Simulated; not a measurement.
Theory: DFT PBE, scalar-relativistic, plane waves, PAW. Cutoff 420 eV, Γ-centred meshes of about 0.25 Å⁻¹ or finer for metals and 0.3 Å⁻¹ for insulators (2π included), Gaussian smearing. No spin polarisation.

These are static total energies at zero pressure.

Compare these two cells of Ba2ZnP2, each relaxed at this level.

A.

```
Ba Zn P
1.0
     4.37322    0.00000    0.00000
    -2.18661    3.78732    0.00000
     0.00000    0.00000    9.52910
Ba Zn P
2 1 2
Direct
  0.00000 0.00000 0.00497
  0.66667 0.33333 0.62931
  0.33333 0.66667 0.28617
  0.66667 0.33333 0.27066
  0.33333 0.66667 0.80890
```

B.

```
Ba Zn P
1.0
     6.71201    0.00000    0.00000
     0.00000    6.71201    0.00000
     0.00000    0.00000    6.46441
Ba Zn P
4 2 4
Direct
  0.78191 0.78191 0.50000
  0.21809 0.21809 0.50000
  0.78191 0.21809 0.00000
  0.21809 0.78191 0.00000
  0.50000 0.50000 0.75000
  0.50000 0.50000 0.25000
  0.29481 0.29481 0.00000
  0.70519 0.70519 0.00000
  0.29481 0.70519 0.50000
  0.70519 0.29481 0.50000
```

Question: Which form is favoured at zero pressure, and by what margin per atom?

Answer: B is lower, by 102 meV/atom. A has space group P3m1 (No. 156), 31.6 Å³/atom and no gap on its mesh; B has space group P4_2/mcm (No. 132), 29.1 Å³/atom and a gap of 0.47 eV. Counting P atoms around Ba and Zn (those within 1.25 times the shortest such distance or 1.15 times the sum of covalent radii; a plus sign parts nearer from farther groups; a slash parts the counts of unlike sites), A has Ba 3+1/3+3, Zn 3 and B has Ba 6, Zn 4. The denser one is the lower, and pressure would at first widen the difference. Both come from trial cells of a structure search. A cell as deposited in COD, relaxed alike to Ibam, lies 54 meV/atom below the lower of the two.

Kohn–Sham gaps at this level usually fall short of measured ones. The zero gap of P3m1 may come from the functional, which often closes small gaps, or the cell may be a true semimetal. With atoms moved at random, B came back. A had no clear such test and can be a saddle point.

Time and hardware: 3 of the runs behind this (PBE cell relaxation; inputs of 5 to 10 atoms) needed 3.2 to 4.3 min of wall time each, on one thread of Arm Neoverse V2. Launch command: `dft run input.yaml --threads 1 --pin off --max-ram 2560MiB --backend cpu --events-out ev --progress --plain --runs-dir out`. The hosts were shared, so the times are rough. The program was a development build.
